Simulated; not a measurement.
A series in volume scale on ScS

Results calculated with an electronic-structure code, not measured. Periodic Kohn-Sham DFT of a crystal at fixed atoms, scaled to volume_scale times the given cell; pressure positive in compression, energy less spherical unpolarised free atoms, largest_vzz the field gradient of largest size among the nuclei.

The cell before it is scaled or strained (space group Fm-3m, No. 225):
```
cell vectors (Å)
   0.0000     2.5830     2.5830
   2.5830     0.0000     2.5830
   2.5830     2.5830     0.0000
atoms (fractions of the cell vectors)
Sc  0.50000  0.50000  0.50000
S   0.00000  0.00000  0.00000
```

Settings of every row: method all-electron LAPW; functional LDA; relativity scalar; k mesh 10x10x10; filling fermi-dirac; smearing width 0.02 eV; basis error target 0.25 meV/atom; nucleus gaussian.

Atom start moment: 0 on all atoms.

```
row  volume scale  V (Å³/atom)  energy less free atoms (eV/atom)  pressure (GPa)
  1          0.94       16.199                           -6.9755           2.752
  2          0.96       16.544                           -6.9786           0.127
  3          0.98       16.889                           -6.9762          -2.226
  4          0.99       17.061                                 ?               ?
  5             1       17.233                           -6.9691          -4.335
  6          1.01       17.406                            -6.964          -5.306
  7          1.02       17.578                           -6.9578          -6.225
  8          1.04       17.923                           -6.9425          -7.917
  9          1.06       18.267                           -6.9238          -9.432
```

Question: what energy less free atoms and pressure should row 4 give?

Worked fit of energy less free atoms. Take u = (V_r/V)^(2/3) − 1 with V_r = 17.319 Å³ an atom, which is twice the finite (Eulerian) strain; such expansions in the strain, on which the Birch-Murnaghan equation of state is built, carry the rest volume and the bulk modulus. The shown rows have u = 0.04558, 0.03099, 0.0169, 0.00332, -0.00333, -0.00985, -0.02259, -0.0349. Least squares give energy less free atoms = −6.96671 − 0.7804 × u + 12.876 × u² eV/atom; a straight line predicts inner rows, each left out in turn, worse (root mean square 0.0066 against 5.7e-05 eV/atom). The rows lie off it by 0.0000, -0.0001, 0.0000, 0.0001, 0.0000, 0.0000, 0.0000, 0.0000. Its lowest point lies at u = 0.0303, or V = 16.56 Å³ an atom, and the curvature there gives the bulk modulus at fixed shape and fractions, B = (4/9)(1 + u)² E″(u)/V = 118 GPa. The withheld row has u = 0.01006, so the fit gives −6.96671 − 0.7804 × (0.01006) + 12.876 × (0.01006)² = -6.9733 eV/atom.

The calculation gave -6.9733 eV/atom. The fit meets it to the printed digit.

Worked fit of pressure. Take u = (V_r/V)^(2/3) − 1 with V_r = 17.319 Å³ an atom, which is twice the finite (Eulerian) strain; such expansions in the strain, on which the Birch-Murnaghan equation of state is built, carry the rest volume and the bulk modulus. The shown rows have u = 0.04558, 0.03099, 0.0169, 0.00332, -0.00333, -0.00985, -0.02259, -0.0349. Least squares give pressure = −4.8234 + 146.398 × u + 421.57 × u² + 285 × u³ GPa; a parabola predicts inner rows, each left out in turn, worse (root mean square 0.0049 against 0.002 GPa). The rows lie off it by 0.000, 0.000, 0.001, -0.002, 0.000, 0.000, 0.002, -0.001. The pressure vanishes at u = 0.0303, or V = 16.56 Å³ an atom, and there the bulk modulus at fixed shape and fractions is B = −V dP/dV = (2/3)(1 + u) dP/du = 119 GPa. The withheld row has u = 0.01006, so the fit gives −4.8234 + 146.398 × (0.01006) + 421.57 × (0.01006)² + 285 × (0.01006)³ = -3.308 GPa.

The calculation gave -3.309 GPa. The fit lies 0.001 GPa (0.0082 % of the column's range) above it, one unit of the last digit.

Timing: 8 timed runs behind this (inputs of 2 atoms) took 10 to 19 s of wall time each (median 11 s), on one thread of Arm Neoverse V2. Launch command: `dft run input.yaml --threads 1 --pin off --max-ram 3072MiB --backend cpu --events-out ev --progress --plain --runs-dir out`. The hosts were shared, and the program was a development build.
